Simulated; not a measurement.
NiS (Millerite):

```
CELL_PARAMETERS angstrom
4.80950 2.77677 1.04997
-4.80950 2.77677 1.04997
0.00000 -5.55353 1.04997
ATOMIC_POSITIONS crystal
Ni 0.26362 0.00019 0.00019
Ni 0.00019 0.00019 0.26362
Ni 0.00019 0.26362 0.00019
S 0.39160 0.72880 0.72880
S 0.72880 0.72880 0.39160
S 0.72880 0.39160 0.72880
```

- Program: an electronic-structure code
- Task: relaxation of cell and atoms
- Functional: PBEsol
- Potentials or basis: built-in PAW
- Cutoff: 420 eV (not typed: the program's choice for these potentials)
- k mesh: 9 × 9 × 9
- Occupations: fermi-dirac, width 0.05 eV
- Spin: collinear spin, ferromagnetic start
- Starting moments: [1.0, 1.0, 1.0, 0.0, 0.0, 0.0] μB
- Hubbard terms: Ni d U = 1 eV

At the start: volume 14.02 Å³/atom.

Task: Where does the relaxation end?

Result: It ends after 7 steps and the volume is 13.18 Å³/atom (-6.0 %); space group R3m (No. 160, to 0.05 Å); moment 0.00 μB per cell.

Step by step:
| step | energy change (eV) | largest force (eV/Å) | volume (Å³) |
| --- | --- | --- | --- |
| 1 | 0.0000 | 0.2170 | 84.13 |
| 2 | -0.1050 | 0.1303 | 81.36 |
| 3 | -0.1358 | 0.0334 | 78.75 |
| 4 | -0.1363 | 0.0107 | 78.91 |
| 5 | -0.1365 | 0.0004 | 79.06 |
| 6 | -0.1353 | 0.0004 | 79.06 |
| 7 | -0.1353 | 0.0004 | 79.06 |

Final structure:
```
Ni S
1.0
     4.70658    2.71734    1.03024
    -4.70658    2.71734    1.03024
     0.00000   -5.43469    1.03024
Ni S
3 3
Direct
  0.26789 0.00380 0.00380
  0.00380 0.00380 0.26789
  0.00380 0.26789 0.00380
  0.38806 0.72483 0.72483
  0.72483 0.72483 0.38806
  0.72483 0.38806 0.72483
```

Caveat: the magnetic or orbital state may not be the lowest; the plane-wave basis is chosen anew once the cell has moved, so the energies of steps on either side of that aren't comparable; the PAW data sets come from PBE, with cores solved anew for the run's functional, which leaves a small shift of forces and pressure; the starting moments weren't kept.

The PBEsol+U cell relaxation behind this (6 atoms in its input) needed 6.6 min of wall time on 2 threads of Arm Neoverse V1, with a peak memory of 0.9 GiB. The command was `dft run input.yaml --threads 2 --pin off --max-ram 5632MiB --backend cpu --events-out ev --progress --plain --runs-dir out`. The host was shared, so the time is rough. The program was a development build.
